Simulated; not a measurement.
## K2Se under changes of volume

One of the cells (37.690 Å³/atom); the others are scaled copies at fixed shape and fractional positions:

```xyz
3
Lattice="0.0000 3.8380 3.8380 3.8380 0.0000 3.8380 3.8380 3.8380 0.0000" Properties=species:S:1:pos:R:3 pbc="T T T"
Se    0.0000    0.0000    0.0000
K     5.7570    5.7570    5.7570
K     1.9190    1.9190    1.9190
```

| Quantity | Value |
| --- | --- |
| Program | unnamed code |
| Functional | PBEsol |
| Potentials or basis | built-in PAW |
| Cutoff | 420 eV (not typed: the program's choice for these potentials) |
| k mesh | 6 × 6 × 6 |
| Occupations | fermi-dirac, width 0.05 eV |
| Spin | no spin polarisation |

```csv
volume (Å³/atom),energy over the lowest point (meV/atom),pressure (GPa),gap on the mesh (eV)
35.428,?,?,?
36.182,0.42,0.3,2.14
36.936,0.00,-0.1,2.10
37.690,1.21,-0.4,2.06
38.444,3.89,-0.7,2.02
39.197,7.87,-1.0,1.98
39.951,13.02,-1.2,1.94
```

Q: What does the run at 35.428 Å³/atom give?

A: Energy over the lowest point 2.67 meV/atom; pressure 0.7 GPa; gap on the mesh 2.19 eV.

Worked out: A Birch-Murnaghan fit of order 3 (a polynomial in V^(-2/3)) to the other rows has its minimum at 36.74 Å³/atom with B0 = V·E''(V) = 17.4 GPa and B' = 4.5. It gives 2.68 meV/atom at 35.428 Å³/atom, against the run's 2.67, and -dE/dV = 0.7 GPa, against 0.7. A straight line through the other rows of the gap, of slope -2.02 eV per unit of ln V, extrapolates to 2.18 eV, against the run's 2.19.

Energies are extrapolated to zero smearing.

Caveats: the PAW data sets come from PBE, with cores solved anew for the run's functional, which leaves a small shift of forces and pressure.

A mesh can miss the band edges. Spin-orbit coupling on Se is left out.

Cost: 7 timed runs behind this (PBEsol single point; inputs of 3 atoms) took 2.1 to 5.9 s of wall time each (median 2.9 s), on one thread of Intel Xeon at 2.3 GHz. Launch command: `dft run input.yaml --threads 1 --pin off --max-ram 3584MiB --backend cpu --events-out ev --progress --plain --runs-dir out`. The hosts were shared with other jobs. The program was a development build.
